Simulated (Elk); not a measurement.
GaAs: equation of state with LDA

The system is GaAs.

```xyz
2
Lattice="2.6751 0.0000 0.0000 0.0000 5.2695 0.0000 0.0000 0.0000 2.8221" Properties=species:S:1:pos:R:3 pbc="T T T"
As    0.0000    0.0000    0.0017
Ga    0.0000    2.6347    1.8326
```

Measurements of this composition are mostly on another form, of space group No. 216.

* Program: Elk 11.2.3 (patched build)
* Task: equation of state
* Functional: LDA
* Potentials or basis: APW+lo converged
* rgkmax: 10
* k mesh: 10 × 5 × 9
* Occupations: fermi-dirac, width 0.05 eV
* Spin: no spin polarisation

| Quantity | Value |
| --- | --- |
| Equilibrium volume | 18.32 Å³/atom (rough: see the caveat) |
| Bulk modulus at fixed shape and positions | 76 GPa (rough) |

Energy against volume, from the lowest point:
| volume (Å³/atom) | energy (meV/atom) |
| --- | --- |
| 18.697 | 0.00 |
| 19.095 | 5.41 |
| 19.493 | 14.08 |
| 19.890 | 25.66 |
| 20.288 | 39.84 |
| 20.686 | 56.31 |
| 21.084 | 74.83 |

All runs of the series together: 58 min on 2 threads of Arm Neoverse V2 (shared host).

Caveat: the minimum lies near or beyond the end of the volumes run; the cell was scaled at fixed shape and fractional positions, which overstates the stiffness of a crystal with free parameters, most of all of layers and chains.
